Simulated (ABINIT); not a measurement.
# BaO (Fm-3m) in ABINIT: equation of state

How stiff is BaO in PBE, and what volume does it want? The cell is scaled to several volumes.

Program: ABINIT 10.8.3 (patched build). These are calculated values, not measurements. Logs are shortened: lines on timing, memory, paths and dates and some standing lists are left out, and cuts for length are marked. The log counts tension as positive stress, the text compression.

### Step 1. Starting point

The structure is cubic, space group Fm-3m (No. 225). The conventional cell has a = 5.500 Å, b = 5.500 Å, c = 5.500 Å, α = 90.00°, β = 90.00°, γ = 90.00°. Around Ba (site symmetry m-3m) lie 6 O at 2.75 Å. O (site symmetry m-3m) is surrounded by 6 Ba at 2.75 Å.

### Step 2. Equation of state, PBE

run.abi reads:

```
# Datasets: one volume each
ndtset 7
getwfk -1
scalecart1 3*0.9795861087
scalecart2 3*0.9864848297
scalecart3 3*0.9932883884
scalecart4 3*1.0000000000
scalecart5 3*1.0066227096
scalecart6 3*1.0131594038
scalecart7 3*1.0196128224

# Pseudopotentials
pp_dirpath "./"
pseudos "Ba.GGA_PBE-JTH.xml, O.GGA_PBE-JTH.xml"

# Structure
acell 3*1.0
rprim
     0.0000000000     5.1967468427     5.1967468427
     5.1967468427     0.0000000000     5.1967468427
     5.1967468427     5.1967468427     0.0000000000
ntypat 2
znucl 56 8
natom 2
typat 1 2
xred
     0.0000000000     0.0000000000     0.0000000000
     0.5000000000     0.5000000000     0.5000000000

# Plane-wave basis
ecut 23.0
pawecutdg 45.0

# k points
kptopt 1
ngkpt 8 8 8
nshiftk 1
shiftk 0.0 0.0 0.0

# Exchange and correlation
ixc 11

# Bands and occupations
nband 12
occopt 3
tsmear 0.05 eV

# SCF cycle
nstep 100
tolvrs 1.0e-9

# Output
iomode 3
prtwf 1
prtden 0
prteig 0
prtebands 0
enunit 2
```

Potentials or basis: JTH PAW PBE v2.0.

Launch:

```sh
$ abinit run.abi > log 2>&1
```

run.abo:

```text
.Version 10.8.3 of ABINIT
 DATASET    1 : space group Fm -3 m (#225); Bravais cF (face-center cubic)
================================================================================
 Values of the parameters that define the memory need for DATASET  1.
     intxc =       0    ionmov =       0      iscf =      17    lmnmax =      18
     lnmax =       6     mgfft =      32  mpssoang =       3    mqgrid =    3001
     natom =       2  nloc_mem =       2    nspden =       1   nspinor =       1
    nsppol =       1      nsym =      48    n1xccc =       1    ntypat =       2
    occopt =       3   xclevel =       2
       mpw =        1400          nfft =       32768          nkpt =          29
 PAW method is used; the additional fine FFT grid is defined by:
   mgfftf=        45    nfftf =     91125
================================================================================
================================================================================
[... 71 lines left out ...]
 DATASET    7 : space group Fm -3 m (#225); Bravais cF (face-center cubic)
================================================================================
 Values of the parameters that define the memory need for DATASET  7.
     intxc =       0    ionmov =       0      iscf =      17    lmnmax =      18
     lnmax =       6     mgfft =      36  mpssoang =       3    mqgrid =    3001
     natom =       2  nloc_mem =       2    nspden =       1   nspinor =       1
    nsppol =       1      nsym =      48    n1xccc =       1    ntypat =       2
    occopt =       3   xclevel =       2
       mpw =        1587          nfft =       46656          nkpt =          29
 PAW method is used; the additional fine FFT grid is defined by:
   mgfftf=        48    nfftf =    110592
================================================================================
================================================================================

--------------------------------------------------------------------------------
------------- Echo of variables that govern the present computation ------------
--------------------------------------------------------------------------------
 -outvars: echo values of preprocessed input variables --------
            acell      1.0000000000E+00  1.0000000000E+00  1.0000000000E+00 Bohr
              amu      1.37327000E+02  1.59994000E+01
             ecut      2.30000000E+01 Hartree
           enunit           2
           getwfk          -1
              ixc          11
           jdtset        1    2    3    4    5    6    7
         kptrlatt        8    0    0      0    8    0      0    0    8
          kptrlen1     5.75942548E+01
          kptrlen2     5.79998615E+01
          kptrlen3     5.83998732E+01
          kptrlen4     5.87944789E+01
          kptrlen5     5.91838577E+01
          kptrlen6     5.95681792E+01
          kptrlen7     5.99476046E+01
            natom           2
            nband          12
           ndtset           7
            ngfft1         32      32      32
            ngfft2         32      32      32
            ngfft3         32      32      32
            ngfft4         32      32      32
            ngfft5         32      32      32
            ngfft6         36      36      36
            ngfft7         36      36      36
          ngfftdg1         45      45      45
          ngfftdg2         45      45      45
          ngfftdg3         48      48      48
          ngfftdg4         48      48      48
          ngfftdg5         48      48      48
          ngfftdg6         48      48      48
          ngfftdg7         48      48      48
             nkpt          29
            nstep         100
             nsym          48
           ntypat           2
           occopt           3
        pawecutdg      4.50000000E+01 Hartree
         pawxcdev           0
           prtden           0
        prtebands           0
           prteig           0
            rprim1     0.0000000000E+00  5.0906610175E+00  5.0906610175E+00
                       5.0906610175E+00  0.0000000000E+00  5.0906610175E+00
                       5.0906610175E+00  5.0906610175E+00  0.0000000000E+00
            rprim2     0.0000000000E+00  5.1265119241E+00  5.1265119241E+00
[... 27 lines left out ...]
                       2.7315430662E+00  2.7315430662E+00  2.7315430662E+00
           xangst4     0.0000000000E+00  0.0000000000E+00  0.0000000000E+00
                       2.7499999981E+00  2.7499999981E+00  2.7499999981E+00
           xangst5     0.0000000000E+00  0.0000000000E+00  0.0000000000E+00
                       2.7682124495E+00  2.7682124495E+00  2.7682124495E+00
           xangst6     0.0000000000E+00  0.0000000000E+00  0.0000000000E+00
                       2.7861883585E+00  2.7861883585E+00  2.7861883585E+00
           xangst7     0.0000000000E+00  0.0000000000E+00  0.0000000000E+00
                       2.8039352597E+00  2.8039352597E+00  2.8039352597E+00
            xcart1     0.0000000000E+00  0.0000000000E+00  0.0000000000E+00
                       5.0906610175E+00  5.0906610175E+00  5.0906610175E+00
            xcart2     0.0000000000E+00  0.0000000000E+00  0.0000000000E+00
                       5.1265119241E+00  5.1265119241E+00  5.1265119241E+00
            xcart3     0.0000000000E+00  0.0000000000E+00  0.0000000000E+00
                       5.1618682963E+00  5.1618682963E+00  5.1618682963E+00
            xcart4     0.0000000000E+00  0.0000000000E+00  0.0000000000E+00
                       5.1967468427E+00  5.1967468427E+00  5.1967468427E+00
            xcart5     0.0000000000E+00  0.0000000000E+00  0.0000000000E+00
                       5.2311633879E+00  5.2311633879E+00  5.2311633879E+00
            xcart6     0.0000000000E+00  0.0000000000E+00  0.0000000000E+00
                       5.2651329328E+00  5.2651329328E+00  5.2651329328E+00
            xcart7     0.0000000000E+00  0.0000000000E+00  0.0000000000E+00
                       5.2986697156E+00  5.2986697156E+00  5.2986697156E+00
             xred      0.0000000000E+00  0.0000000000E+00  0.0000000000E+00
                       5.0000000000E-01  5.0000000000E-01  5.0000000000E-01
            znucl       56.00000    8.00000

================================================================================

 chkinp: Checking input parameters for consistency, jdtset=   1.

 chkinp: Checking input parameters for consistency, jdtset=   2.
[... 40 lines left out ...]
 getcut: wavevector=  0.0000  0.0000  0.0000  ngfft=  45  45  45
         ecut(hartree)=     45.000   => boxcut(ratio)=   2.02391

--- Pseudopotential description ------------------------------------------------
- pspini: atom type   1  psp file is ./Ba.GGA_PBE-JTH.xml
 Pseudopotential format is: paw10
 basis_size (lnmax)=  6 (lmn_size= 18), orbitals=   0   0   1   1   2   2
 Spheres core radius: rc_sph= 2.31518568
 Shapefunction is SIN type: shapef(r)=[sin(pi*r/rshp)/(pi*r/rshp)]**2
 Radius for shape functions =  1.90897922
 Compensation charge density is not taken into account in XC energy/potential

- pspini: atom type   2  psp file is ./O.GGA_PBE-JTH.xml
 Pseudopotential format is: paw10
 basis_size (lnmax)=  4 (lmn_size=  8), orbitals=   0   0   1   1
 Spheres core radius: rc_sph= 1.41465230
 Shapefunction is SIN type: shapef(r)=[sin(pi*r/rshp)/(pi*r/rshp)]**2
 Radius for shape functions =  1.20231231
 Compensation charge density is not taken into account in XC energy/potential

   1.06045258E+03                                ecore*ucvol(ha*bohr**3)
--------------------------------------------------------------------------------

[... 952 lines left out ...]
 getcut: wavevector=  0.0000  0.0000  0.0000  ngfft=  36  36  36
         ecut(hartree)=     23.000   => boxcut(ratio)=   2.23949

 getcut : COMMENT -
  Note that boxcut > 2.2 ; recall that boxcut=Gcut(box)/Gcut(sphere) = 2
  is sufficient for exact treatment of convolution.
  Such a large boxcut is a waste : you could raise ecut
  e.g. ecut=   28.838063 Hartrees makes boxcut=2

 Fine grid specifications (used for densities):

 getcut: wavevector=  0.0000  0.0000  0.0000  ngfft=  48  48  48
         ecut(hartree)=     45.000   => boxcut(ratio)=   2.13474
--------------------------------------------------------------------------------
[... 184 lines left out ...]
 getcut: wavevector=  0.0000  0.0000  0.0000  ngfft=  36  36  36
         ecut(hartree)=     23.000   => boxcut(ratio)=   2.22532

 getcut : COMMENT -
  Note that boxcut > 2.2 ; recall that boxcut=Gcut(box)/Gcut(sphere) = 2
  is sufficient for exact treatment of convolution.
  Such a large boxcut is a waste : you could raise ecut
  e.g. ecut=   28.474169 Hartrees makes boxcut=2

 Fine grid specifications (used for densities):

 getcut: wavevector=  0.0000  0.0000  0.0000  ngfft=  48  48  48
         ecut(hartree)=     45.000   => boxcut(ratio)=   2.12123
--------------------------------------------------------------------------------
[... 153 lines left out ...]
-Cartesian components of stress tensor (GPa)         [Pressure= -1.1055E-01 GPa]
- sigma(1 1)=  1.10550776E-01  sigma(3 2)=  0.00000000E+00
- sigma(2 2)=  1.10550776E-01  sigma(3 1)=  0.00000000E+00
- sigma(3 3)=  1.10550776E-01  sigma(2 1)=  0.00000000E+00

== END DATASET(S) ==============================================================
================================================================================

 -outvars: echo values of variables after computation  --------
            acell      1.0000000000E+00  1.0000000000E+00  1.0000000000E+00 Bohr
           etotal1    -4.2076958494E+01
           etotal2    -4.2078794419E+01
           etotal3    -4.2080205615E+01
           etotal4    -4.2081238073E+01
           etotal5    -4.2081932553E+01
           etotal6    -4.2082325692E+01
           etotal7    -4.2082446772E+01
            fcart1    -0.0000000000E+00 -0.0000000000E+00 -0.0000000000E+00
                      -0.0000000000E+00 -0.0000000000E+00 -0.0000000000E+00
            fcart2    -0.0000000000E+00 -0.0000000000E+00 -0.0000000000E+00
                      -0.0000000000E+00 -0.0000000000E+00 -0.0000000000E+00
            fcart3    -0.0000000000E+00 -0.0000000000E+00 -0.0000000000E+00
                      -0.0000000000E+00 -0.0000000000E+00 -0.0000000000E+00
            fcart4    -0.0000000000E+00 -0.0000000000E+00 -0.0000000000E+00
                      -0.0000000000E+00 -0.0000000000E+00 -0.0000000000E+00
            fcart5    -0.0000000000E+00 -0.0000000000E+00 -0.0000000000E+00
                      -0.0000000000E+00 -0.0000000000E+00 -0.0000000000E+00
[... 38 lines left out ...]
                       0.0000000000E+00  0.0000000000E+00  0.0000000000E+00
           xangst1     0.0000000000E+00  0.0000000000E+00  0.0000000000E+00
                       2.6938617971E+00  2.6938617971E+00  2.6938617971E+00
           xangst2     0.0000000000E+00  0.0000000000E+00  0.0000000000E+00
                       2.7128332798E+00  2.7128332798E+00  2.7128332798E+00
           xangst3     0.0000000000E+00  0.0000000000E+00  0.0000000000E+00
                       2.7315430662E+00  2.7315430662E+00  2.7315430662E+00
           xangst4     0.0000000000E+00  0.0000000000E+00  0.0000000000E+00
                       2.7499999981E+00  2.7499999981E+00  2.7499999981E+00
           xangst5     0.0000000000E+00  0.0000000000E+00  0.0000000000E+00
                       2.7682124495E+00  2.7682124495E+00  2.7682124495E+00
           xangst6     0.0000000000E+00  0.0000000000E+00  0.0000000000E+00
                       2.7861883585E+00  2.7861883585E+00  2.7861883585E+00
           xangst7     0.0000000000E+00  0.0000000000E+00  0.0000000000E+00
                       2.8039352597E+00  2.8039352597E+00  2.8039352597E+00
             xred      0.0000000000E+00  0.0000000000E+00  0.0000000000E+00
                       5.0000000000E-01  5.0000000000E-01  5.0000000000E-01
 Calculation completed.
```

Wall time 1.7 min (1 thread of Arm Neoverse V2, shared host); peak memory 0.16 GiB.

Results:

* Equilibrium volume: 22.04 Å³/atom (rough: see the caveat)
* Bulk modulus: 67 GPa (rough)

Energy against volume, from the lowest point:
```tsv
volume (Å³/atom)	energy (meV/atom)
19.549	74.67
19.965	49.69
20.381	30.49
20.797	16.45
21.213	7.00
21.629	1.65
22.045	0.00
```

Caveat: pressures at fixed basis lie under the slope of the energies; this set's barium file shifts pressures by 1.5 GPa and gaps by 0.1 eV against other sets; the minimum lies near or beyond the end of the volumes run.
